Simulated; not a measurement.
This script for a scan of one input key of Mg, space group Im-3m with the program, Python API holds a mistake.

`mg.py`
```python
"""Editing single keys of the input for Mg."""

import logging
import sys

import dft
from ase import Atoms

logging.basicConfig(stream=sys.stdout, format="%(name)s: %(message)s")
logger = logging.getLogger("run")
logger.setLevel(logging.INFO)

atoms = Atoms(
    ["Mg"],
    scaled_positions=[
        (0.0, 0.0, 0.0),
    ],
    cell=[
        (-1.4765, 1.4765, 1.4765),
        (1.4765, -1.4765, 1.4765),
        (1.4765, 1.4765, -1.4765),
    ],
    pbc=True,
)
mg = dft.Crystal.from_ase(atoms)

calc = mg.calculation()
calc = calc.functional("pbesol")
calc = calc.basis(40)
calc = calc.kpoints(mesh=(11, 11, 11), center="gamma")
calc = calc.occupations(dft.OccupationsMethod.FERMI_DIRAC)
calc = calc.scf(max_iterations=95)
calc = calc.band_table()
typed = calc.input()
rows = []
for value in [2, 6, 12]:
    edited = typed.set(dft.key.scf.n_extra_bands, value)
    summary = dft.Session.from_dict(edited).plan().execute().report
    rows.append((value, summary["free_energy_ev"], summary["n_iterations"], len(summary["eigenvalues_ev"][0]) if "eigenvalues_ev" in summary else 0))
for row in rows:
    print("; ".join(f"{name} = {round(v, 4) if isinstance(v, float) else v}" for name, v in zip(["extra bands", "F eV", "iterations", "bands listed"], row)))
print(edited.to_yaml())
```

```console
$ python mg.py
Traceback (most recent call last):
  File "mg.py", line 38, in <module>
    summary = dft.Session.from_dict(edited).plan().execute().report
              ~~~~~~~~~~~~~~~~~~~~~~~~^^^^^^^^
dft.RefusalError: inconsistent input (scf.n_extra_bands, basis.ecutwfc, kpoints): n_bands = 7 exceeds the smallest per-k basis n_pw = 4 (k-point 36, counted from 0 among those solved) — raise basis.ecutwfc
```

Why does it end like this?

The fault: the plane-wave cutoff is far below what the potentials need. Mended:

```diff
--- before
+++ after
@@ -28,3 +28,3 @@
 calc = calc.functional("pbesol")
-calc = calc.basis(40)
+calc = calc.basis(18 * dft.Ha)
 calc = calc.kpoints(mesh=(11, 11, 11), center="gamma")
```

After the fix:

Output of `python mg.py`:
```text
extra bands = 2; F eV = -1910.8914; iterations = 6; bands listed = 7
extra bands = 6; F eV = -1910.8914; iterations = 6; bands listed = 11
extra bands = 12; F eV = -1910.8914; iterations = 6; bands listed = 17
crystal:
  lattice:
    - [-1.4765, 1.4765, 1.4765]
    - [1.4765, -1.4765, 1.4765]
    - [1.4765, 1.4765, -1.4765]
  atoms:
    - { symbol: Mg, position: [0.0, 0.0, 0.0] }
basis:
  ecutwfc: 489.804952427784
kpoints:
  mp_grid:
    grid: [11, 11, 11]
    shift: [0.0, 0.0, 0.0]
hamiltonian:
  xc: pbesol
scf:
  max_iter: 95
  occupations:
    method: fermi_dirac
  n_extra_bands: 12
output:
  eigenvalues: true
```

Reading the output:
- Absolute energies stand on the zero of these potentials, so only differences at equal settings mean something. A total without «per atom» is that of the cell as typed.
- For a metal this k-point mesh is coarse: on a finer one energies can move by several to tens of meV an atom and pressures by half a GPa or more, differences at one mesh by less.
- This isn't the structure that Mg takes at ambient conditions.
- Wall time of the script: 1.8 s on 1 thread of Arm Neoverse V2, on a shared host, peak memory 0.32 GiB.

(Lines on the test bed's own set-up are left out of the output.)
